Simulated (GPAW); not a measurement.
Input of a GPAW 26.7.0 run:

Contents of run.py:

```python
from ase.calculators.mixing import SumCalculator
from ase.filters import FrechetCellFilter
from ase.io import read, write
from ase.optimize import BFGS
from ase.units import GPa
from dftd4.ase import DFTD4
from gpaw import GPAW, PW

atoms = read('SiC.cif')

calc = GPAW(mode=PW(800),
            xc='RPBE',
            kpts={'size': (7, 7, 4), 'gamma': True},
            occupations={'name': 'fermi-dirac', 'width': 0.05},
            nbands=18,
            convergence={'density': 1e-05, 'energy': 1e-05},
            maxiter=150,
            txt='gpaw.txt')
atoms.calc = SumCalculator([calc, DFTD4(method='rpbe')])
opt = BFGS(FrechetCellFilter(atoms, scalar_pressure=2 * GPa), trajectory='relax.traj', logfile='-')
done = opt.run(fmax=0.05, steps=60)
calc.write('gs.gpw')
write('result.traj', atoms)
print('Converged:', done)
print('Cell:', atoms.cell.cellpar().round(4))
print('Volume:', round(atoms.get_volume(), 4))
print(atoms.get_scaled_positions().round(5))
```

Contents of SiC.cif:

```cif
data_SiC
_cell_length_a 3.07600000
_cell_length_b 3.07600000
_cell_length_c 5.04800000
_cell_angle_alpha 90.00000000
_cell_angle_beta 90.00000000
_cell_angle_gamma 120.00000000
_space_group_name_H-M_alt 'P6_3mc'
_space_group_name_Hall 'P 6c -2c'
_space_group_IT_number 186
loop_
_space_group_symop_operation_xyz
'x,y,z'
'x-y,x,z+1/2'
'-y,x-y,z'
'-x,-y,z+1/2'
'-x+y,-x,z'
'y,-x+y,z+1/2'
'y,x,z+1/2'
'x,x-y,z'
'x-y,-y,z+1/2'
'-y,-x,z'
'-x,-x+y,z+1/2'
'-x+y,y,z'
loop_
_atom_site_label
_atom_site_type_symbol
_atom_site_symmetry_multiplicity
_atom_site_Wyckoff_symbol
_atom_site_fract_x
_atom_site_fract_y
_atom_site_fract_z
_atom_site_occupancy
Si1 Si 2 b 0.6666666667 0.3333333333 0.5000000000 1
C1 C 2 b 0.6666666667 0.3333333333 0.8850000000 1
```

Potentials or basis: the program's PAW data sets (release 1.2.1) made for this functional, pw.

Launch:

```bash
$ OMP_NUM_THREADS=1 python run.py
```

Problem. What does it give for the dispersion energy per atom?

Solution. -0.725 eV.

Problem. What does it give for the relaxed cell?

Solution. a = 3.058 Å, b = 3.058 Å, c = 5.018 Å, α = 90.00°, β = 90.00°, γ = 120.00°.

Problem. Estimate the space group after relaxing (to 0.05 Å).

Solution. P6_3mc (No. 186).

The path:
```
step  energy change (eV)  largest force (eV/Å)  pressure (GPa)  volume (Å³)
   1              0.0000                0.7538           -1.64        41.36
   2             -0.0270                0.4235           -1.33        41.26
   3             -0.0377                0.1057           -0.22        41.03
   4             -0.0383                0.0378            0.05        40.98
   5             -0.0373                0.0388            1.22        40.77
   6             -0.0360                0.0254            1.89        40.65
```

Caveat: the real-space grid changes only in steps as the cell moves.

Time and hardware: the RPBE+D4 cell relaxation behind this (4 atoms in its input) took 3.7 min (wall time) on one thread of Arm Neoverse N1. The host was shared with other jobs.
